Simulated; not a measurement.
The system is Ru.

```xyz
2
Lattice="2.7058 0.0000 0.0000 -1.3529 2.3433 0.0000 0.0000 0.0000 4.2819" Properties=species:S:1:pos:R:3 pbc="T T T"
Ru    1.3529    0.7811    3.2114
Ru    0.0000    1.5622    1.0705
```

Base run:

- Program: an electronic-structure code
- Functional: PBE
- Potentials or basis: all-electron LAPW, scalar-relativistic
- Cutoff: 281 eV (chosen from the basis error)
- Basis error allowed: 0.001 eV/atom
- k mesh: 11 × 11 × 6
- Occupations: fermi-dirac, width 0.05 eV
- Spin: no spin polarisation

Its results: pressure 4.5 GPa.

Problem. After a change of settings the same cell gave: pressure -1.9 GPa. Which change was it?
A. functional from PBE to LDA
B. functional from PBE to r2SCAN
C. functional from PBE to PBEsol

Solution. B.

Run times: 4 timed runs behind this (inputs of 2 atoms) needed 25 to 29 s of wall time each, on one thread of Arm Neoverse V1. The hosts were shared with other jobs. The program was a development build.
